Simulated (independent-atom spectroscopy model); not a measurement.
**RbHoSe₂: neutron scattering length density**

Material: RbHoSe₂, density 5.665 g/cm³ (from a cell in the Crystallography Open Database). Computed from tabulated neutron scattering lengths and cross sections; absorption goes as the wavelength, and magnetic scattering is left out. The tabulated length and coherent cross section of Ho come from different measurements.

Wavelength 2.36 Å.

| Property | Result |
| --- | --- |
| Scattering length density | 2.63 × 10⁻⁶ Å⁻² |
| Critical q | 0.0115 Å⁻¹ |
| Absorption coefficient | 0.970 cm⁻¹ |
| Incoherent coefficient | 0.0125 cm⁻¹ |
| N × coherent cross section (no crystal structure) | 0.253 cm⁻¹ |
| 1/e length, absorption and incoherent | 10.2 mm |
| X-ray scattering length density at Cu Kα (rₑNΣf₁, Henke) | 36.3 × 10⁻⁶ Å⁻² |
